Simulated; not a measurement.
**LaI: a phonon run**

Aim: a sound phonon run of LaI. The structure is shown as the input types it.

Method: DFT, PBEsol, PAW with the program's default frozen-core files, scalar-relativistic; harmonic phonons by finite displacements.

### 1 The starting structure

It takes space group P6_3/mmc (No. 194, hexagonal). Conventional cell: a = 3.888 Å, b = 3.888 Å, c = 9.375 Å, α = 90.00°, β = 90.00°, γ = 120.00°. La (site symmetry -3m) has 6 I at 3.25 Å as nearest neighbours. I (site symmetry -6m2) has 6 La at 3.25 Å as nearest neighbours.

As a file:

```xyz
4
Lattice="3.8883 0.0000 0.0000 -1.9441 3.3673 0.0000 0.0000 0.0000 9.3749" Properties=species:S:1:pos:R:3 pbc="T T T"
La    0.0000    0.0000    0.0000
La    0.0000    0.0000    4.6874
I     0.0000    2.2449    2.3437
I     1.9441    1.1224    7.0312
```

### 2 The run

The input, input.yaml:

```yaml
crystal:
  lattice:
    - [3.88826274786, 0.0, 0.0]
    - [-1.94413137393, 3.36733431623, 0.0]
    - [0.0, 0.0, 9.3748751859]
  atoms:
    - { symbol: La, position: [0.0, 0.0, 0.0] }
    - { symbol: La, position: [0.0, 0.0, 0.5] }
    - { symbol: I, position: [0.333333333333, 0.666666666667, 0.25] }
    - { symbol: I, position: [0.666666666667, 0.333333333333, 0.75] }
kpoints:
  mp_grid: { grid: [10, 10, 4] }
scf:
  occupations: { method: fermi_dirac, width: 0.08 }
  max_iter: 60
hamiltonian:
  xc: pbesol
  pseudopotentials: { kind: paw }
phonons:
  supercell: [1, 1, 1]
basis:
  ecutwfc: "120 eV"
```

Run with:

```console
$ dft run input.yaml --threads 1 --pin off --max-ram 3072MiB --backend cpu --events-out ev --progress --plain --runs-dir out
```

The log of the run (excerpt; [...] marks lines left out):

```text
Warning: basis.ecutwfc = 120 eV is below the records' recommended 420 eV, and the density's cutoff is lower with it unless basis.ecutrho_ratio is high enough to keep the records' density cutoff: compare with a run at a higher cutoff
[...]
Pseudopotentials: kind: paw
Pseudopotential: La, paw, valence charge 11, recommended cutoff 420 eV (normal), La.paw
Pseudopotential: I, paw, valence charge 17, recommended cutoff 420 eV (normal), I.paw
Functional definition: PBEsol
[...]
Crystal: 4 atoms, lattice volume = 122.746 Å³
Basis set: ecut = 120 eV, 353 PW (Γ), exchange–correlation on 30×30×72 points (8 copies of the dense FFT grid, shifted against one another)
Bands: 34, of which v1, the nominal top of the filled ones, is band 28 counted from 1 (27 counted from 0)
Symmetry: 24 space group operations
k-points: 42 of 400
[...]
SCF iter   1: F=—  HF=-26780.515128 eV  |F-HF|=—  |Δ(HF+E_count)|=         —  Δρ=4.61e-1  dr2=1.51e2  ethr=1.77e-3  ⟨swp⟩=7.3  Hψ=6511  notcnv=0
[...]
Symmetry: 2 space group operations
[...]
SCF iter   9: F=-26668.837633 eV  HF=-26668.837633 eV  |F-HF|=3.64e-12  |Δ(HF+E_count)|=  1.82e-11  Δρ=4.47e-8  dr2=4.72e-12  ethr=1.00e-12  ⟨swp⟩=4.4  Hψ=22869  notcnv=0
[...]
SCF converged after 12 iterations
Free energy (F): -26668.837741 eV
[...]
E sigma→0 (E₀):  -26668.820361 eV
Entropy (-TS):   -0.034760 eV (-8.690 meV/atom)
Fermi energy:    13.342043 eV
[...]
--- Forces (eV/Å), atoms counted from 1 ---
  atom   1  La    -0.00000000     0.00000000     0.00000000
  atom   2  La    -0.00000000    -0.00000000    -0.00000000
  atom   3  I      0.00000000    -0.00000000    -0.00000000
  atom   4  I     -0.00000000     0.00000000     0.00000000
[...]
--- Band table (eV; the first three rows and the last of 42) ---
[...]
--- Phonons: 2 displaced members + reference (amplitude 0.0025 Å, Σ member SCF iterations 19) ---
  symmetry images taken by strict's conditions (phonons.symmetry_images: auto; settled by no image being taken that strict refuses)
  ASR residual: 1.686e-2 → 0.000e0 eV/Å²; symmetrization residual: 1.389e-4 eV/Å²
  largest component of a force at the reference: 1.3e-16 eV/Å
  ASR residual per site (eV/Å²): 1.98e-3 1.98e-3 1.69e-2 1.69e-2
  Γ frequencies (cm⁻¹): 0.00 0.00 0.00 119.32 119.32 170.18 170.18 197.17 246.48 246.48 275.95 501.04
  density of states and harmonic sums: on the 18×18×7 q-mesh, interpolated from the force constants of a 1×1×1 supercell (no non-analytic term)
  largest difference from the sums on the solved wave vectors: F 4.68e-1 eV, S 7.26e-4 and C_V 2.58e-4 eV/K
[...]
```

Wall time 24 s (1 thread of Intel Xeon Platinum 8488C (Sapphire Rapids), shared host); peak memory 0.49 GiB.

### 3 Checking the result

The program finished normally, with warnings (cutoff below recommended). Its log warns: «basis.ecutwfc = 120 eV is below the records' recommended 420 eV ...»

In the input, basis.ecutwfc is 120 eV. The basis cutoff is far too low: the plane waves can't represent the orbitals near the cores. The potentials' recommended cutoff is 420 eV.

The test: delete basis.ecutwfc (the default then holds).

### 4 A check with that setting changed

Besides the cure, the input differs in scf.max_iter.

input.yaml, as its differences from that of step 2:

```diff
@@ -14,3 +14,2 @@
   occupations: { method: fermi_dirac, width: 0.08 }
-  max_iter: 60
 hamiltonian:
@@ -20,3 +19 @@
   supercell: [1, 1, 1]
-basis:
-  ecutwfc: "120 eV"
```

Run with:

```console
$ dft run input.yaml --threads 1 --pin off --max-ram 3072MiB --backend cpu --events-out ev --progress --plain --runs-dir out
```

The main lines of its log:

```text
[...]
Basis set: ecut = 420 eV, 2455 PW (Γ), exchange–correlation on 54×54×128 points (8 copies of the dense FFT grid, shifted against one another)
[...]
k-points: 42 of 400
[...]
SCF iter   1: F=—  HF=-27191.804612 eV  |F-HF|=—  |Δ(HF+E_count)|=         —  Δρ=3.54e-3  dr2=1.35e-2  ethr=1.77e-3  ⟨swp⟩=8.7  Hψ=7035  notcnv=0
preconditioner: auto → Kerker (q_TF=auto, 2.394 Å⁻¹)  [metal: Δε(μ)=0.063 eV  Ē_g=11.272 eV  σ=0.080 eV  W_gap=0.19  n_scr=36 (ndim 8)  ℏωp=19.0 eV  f_vac=0.000  D(μ)=2.11/eV (n_scr^D=4)]
SCF iter   2: F=—  HF=-27191.802071 eV  |F-HF|=—  |Δ(HF+E_count)|=   2.54e-3  Δρ=2.15e-3  dr2=5.41e-3  ethr=2.42e-5  ⟨swp⟩=2.8  Hψ=2778  notcnv=0
[...]
k-points: 117 of 400 (time reversal used)
[...]
k-points: 204 of 400 (time reversal used)
[...]
SCF iter   7: F=—  HF=-27191.801337 eV  |F-HF|=—  |Δ(HF+E_count)|=  2.91e-11  Δρ=1.56e-7  dr2=3.22e-11  ethr=1.00e-12  ⟨swp⟩=2.2  Hψ=11279  notcnv=0
SCF iter   8: F=-27191.801337 eV  HF=-27191.801337 eV  |F-HF|=0.00e0  |Δ(HF+E_count)|=  3.64e-12  Δρ=3.28e-8  dr2=3.64e-12  ethr=1.00e-12  ⟨swp⟩=7.1  Hψ=32554  notcnv=0
[...]
SCF converged after 10 iterations
Free energy (F): -27191.801351 eV
[...]
E sigma→0 (E₀):  -27191.777882 eV
[...]
Fermi energy:    12.981242 eV
[...]
```

Run time: 1.8 min. Hardware: 1 thread of Intel Xeon Platinum 8488C (Sapphire Rapids), shared host; peak memory 0.93 GiB.

```tsv
run	ending	energy change	cycles	time
first try	converged	-	31	24 s
second try	converged	-	27	1.8 min
```

### 5 Results

| quantity | value |
| --- | --- |
| first try | converged |
| fault in the input | cutoff far too low |
| second try | converged |
| energy (zero set by the potentials) | -27191.8014 eV |

In words: Both runs converge, but the first rests on a faulty input. The second, on usual settings, is the one to trust of the two, though its own convergence isn't tested here.
